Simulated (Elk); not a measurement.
Bands of CaS

```
CELL_PARAMETERS angstrom
0.00000 2.85237 2.85237
2.85237 0.00000 2.85237
2.85237 2.85237 0.00000
ATOMIC_POSITIONS crystal
Ca 0.00000 0.00000 0.00000
S 0.50000 0.50000 0.50000
```

Atom numbers follow the list: Ca1, S2.

Structure from Materials Project entry mp-1672 (possibly hypothetical), not relaxed further.

The calculation used Elk 11.2.3 with local patches, DFT, PBE, all-electron APW+lo, Dirac cores, scalar-relativistic bands.

Numerical set-up: a Γ-centred 8×8×8 k mesh, Fermi–Dirac smearing of 0.0136 eV, R·Kmax = 8 on the mean sphere radius, lmax = 10, no spin polarisation; local orbitals for empty d or f shells were added to the species files; no run of a second program bears this one out, and levels, gaps and moments can depend on Elk's basis and start.

Points in fractions of the reciprocal vectors of this cell: Γ (0, 0, 0), X (0.5, 0, 0.5), U (0.625, 0.25, 0.625), K (0.375, 0.375, 0.75), L (0.5, 0.5, 0.5), W (0.5, 0.25, 0.75). The path joins them by straight lines in the order Γ–X–U–K–Γ–L–W–X; legs that retrace an earlier one aren't tabulated. Energies are in eV from the top of the valence band.

Q: Is there a gap, and where are the band edges?

A: 2.37 eV, indirect from Γ to X (0.5, 0, 0.5).

Q: List the levels between -14 and 8 eV at the symmetry points.

A: 
Γ: -11.30, 0.00 (×3), 4.12, 4.16 (×3), 4.76 (×2)
X: -10.69, -2.26, -0.80 (×2), 2.37, 5.59, 5.99, 6.75, 6.76 (×2)
U: -10.59, -2.02, -1.85, -1.01, 3.68, 6.28, 6.40, 6.41, 6.57, 7.46
K: -10.59, -2.02, -1.85, -1.01, 3.68, 6.28, 6.40, 6.41, 6.57, 7.46
L: -10.51, -3.07, -1.14 (×2), 5.21, 6.05, 6.18 (×2)
W: -10.57, -1.77 (×2), -1.53, 4.82 (×2), 5.98, 6.41, 6.77

Q: What is the character of the state at the top of the valence band on the path?

A: S p 67 % inside the spheres, with 31 % between them (or in higher l).

Q: What is the character of the state at the bottom of the conduction band on the path?

A: Ca d 33 %, S d 6 % inside the spheres, with 62 % between them (or in higher l).

Kohn–Sham gaps of semilocal functionals usually fall short of measured ones.

Timing: a run of the Elk calculation behind this (2 atoms in its input) took 32 s (wall time) on one thread of Intel Xeon 6975P-C (Granite Rapids). Launch command: `OMP_NUM_THREADS=1 elk`. The host was shared with other jobs.
